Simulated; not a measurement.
**CH₃OH on several surfaces: where does it stick?**

Plane-wave DFT, PBE+D3(BJ), scalar-relativistic PAW potentials, cutoff 420 eV, no spin-orbit coupling; no spin polarisation. One CH₃OH on the relaxed slab of each surface, relaxed from 1 to 3 starts; the lowest end is kept. E_ads counts from the clean slab and the free molecule, negative is bound, no zero-point or thermal terms.

| surface | area per molecule (Å²) | slab thickness (Å) |
| --- | --- | --- |
| W (Im-3m)(110), top plane W | 28 | 4.5 |
| WC (P-6m2)(101), top plane C | 44 | 6.0 |
| MoS₂ (R3m)(001), top plane S | 34 | 3.1 |

Task: Order the surfaces by binding, and say what becomes of the molecule.

Result:
| surface | E_ads (eV) | ends as | lowest atom over the slab (Å) |
| --- | --- | --- | --- |
| WC (P-6m2)(101), top plane C | -1.23 | one piece | 1.70 |
| W (Im-3m)(110), top plane W | -0.91 | one piece | 2.21 |
| MoS₂ (R3m)(001), top plane S | -0.27 | one piece | 2.34 |

Task: What does that mean for selective growth or etching at 600 K?

Result: Where it stays in one piece the residence time is τ = 10⁻¹³ s × exp(−E_ads/k_BT): WC (P-6m2)(101), top plane C 10^-3 s, W (Im-3m)(110), top plane W 10^-5 s, MoS₂ (R3m)(001), top plane S 10^-11 s. The spread of 0.96 eV between the strongest and the weakest surface is 19 k_BT, which favours WC (P-6m2)(101), top plane C. Selectivity in a process also hangs on barriers, coverage, defects and the groups that really cover the surface; few starts were tried, so lower ends can exist.

Spin-orbit coupling, left out, matters for the members with heavy elements. Spin was left out for W (Im-3m)(110), top plane W, WC (P-6m2)(101), top plane C, where a magnetic state may lie lower. Slabs are thin, meshes coarse (errors of a tenth or two of an eV), and their faces ideal or simply closed, not reconstructed as in a reactor.

Cost: about 320 core-minutes for the runs cited, on Intel Xeon 6975P-C (Granite Rapids), AMD EPYC 7R43 (Zen 3), Arm Neoverse V2 (shared hosts).